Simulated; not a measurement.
## Turning moments in VRu

The cell (4 atoms) is VRu as a measured crystal structure (space group P4/mmm, primitive cell doubled). Source: COD entry 1528182; it may be a high-temperature, high-pressure or metastable form.

```xyz
4
Lattice="2.9440 0.0000 0.0000 0.0000 2.9440 0.0000 0.0000 0.0000 6.2520" Properties=species:S:1:pos:R:3 pbc="T T T"
V     1.4720    1.4720    1.5630
V     1.4720    1.4720    4.6890
Ru    0.0000    0.0000    0.0000
Ru    0.0000    0.0000    3.1260
```

Site labels below count the atoms in this order, from 1.

The calculation used a development build ahead of 0.2.0, DFT, PBE, PAW, plane waves, scalar-relativistic.

| Setting | Value |
| --- | --- |
| Plane-wave cutoff | 420 eV |
| k-point mesh | 6×6×3 (Γ-centred) |
| Occupations | Gaussian smearing, 0.1 eV |
| Valence electrons | 58 |

The total moment includes the space between the atomic spheres.

Spins are non-collinear (multicollinear form of the functional); moments are vectors (x, y, z) in μB. Without spin–orbit coupling a common rotation of all moments costs nothing, so only their relative directions matter.

With 11 runs in all, an end need not be the lowest state of the cell.

The run was started with:
```sh
dft run input.yaml --threads 4 --pin off --max-ram 9216MiB --backend cpu --events-out ev --progress --plain --runs-dir out
```

Machine: 4 threads of Arm Neoverse V2, with other jobs on the host.

A converged run took 10 to 38 s.

| starting vectors | settings | outcome | final moments | F − F(lowest) (meV/atom) |
| --- | --- | --- | --- | --- |
| V1 (0.00, 0.00, 2.00), V2 (0.00, 0.00, 2.00), Ru3 (0.00, 0.00, 2.00), Ru4 (0.00, 0.00, 2.00) | parallel moments along z | converged in 23 iterations | no moments | 0.0 |
| V1 (0.00, 0.00, 2.00), V2 (0.00, 0.00, 2.00), Ru3 (0.00, 0.00, -2.00), Ru4 (0.00, 0.00, -2.00) | opposed moments ++-- along z | converged in 23 iterations | no moments | 0.0 |
| V1 (2.00, 0.00, 0.00), V2 (-2.00, 0.00, 0.00), Ru3 (0.00, -2.00, 0.00), Ru4 (0.00, 2.00, 0.00) | flat spiral with wave vector (0 0 1) of the cell | converged in 28 iterations | no moments | 0.0 |
| V1 (1.16, 1.16, 1.16), V2 (1.16, -1.16, -1.16), Ru3 (-1.16, 1.16, -1.16), Ru4 (-1.16, -1.16, 1.16) | four moments along the body diagonals | converged in 26 iterations | no moments | 0.0 |
| V1 (1.54, 0.46, -1.20), V2 (1.36, 1.05, 1.03), Ru3 (0.23, -1.93, -0.48), Ru4 (-1.79, -0.74, -0.52) | moments in random directions | converged in 35 iterations | no moments | 0.0 |
| V1 (0.68, 0.00, 1.88), V2 (0.68, 0.00, 1.88), Ru3 (0.68, 0.00, -1.88), Ru4 (0.68, 0.00, -1.88) | moments ++-- canted by 20 degrees | converged in 24 iterations | no moments | 0.0 |
| V1 (1.60, -0.28, 1.17), V2 (0.70, -0.28, 1.85), Ru3 (-1.60, 0.16, -1.19), Ru4 (1.04, 1.28, -1.13) | moments in random directions | converged in 35 iterations | no moments | 0.0 |
| V1 (0.00, 0.00, 2.00), V2 (0.00, 0.00, -2.00), Ru3 (0.00, 0.00, -2.00), Ru4 (0.00, 0.00, 2.00) | opposed moments +--+ along z | converged in 20 iterations | no moments | 0.0 |
| V1 (0.00, 0.00, 2.00), V2 (0.00, 0.00, -2.00), Ru3 (0.00, 0.00, 2.00), Ru4 (0.00, 0.00, -2.00) | opposed moments +-+- along z | converged in 21 iterations | no moments | 0.0 |
| V1 (0.52, 0.00, 1.93), V2 (-0.52, 0.00, 1.93), Ru3 (0.52, 0.00, 1.93), Ru4 (-0.52, 0.00, 1.93) | parallel moments fanned out by 15 degrees | converged in 26 iterations | no moments | 0.0 |
| V1 (-1.38, 1.12, 0.92), V2 (1.45, 1.37, 0.02), Ru3 (-0.51, 0.50, 1.87), Ru4 (-1.72, 0.24, -0.99) | moments in random directions, preconditioner LDOS | converged in 31 iterations | no moments | 0.0 |

All converged runs end at the same energy, within 0.2 meV/atom.
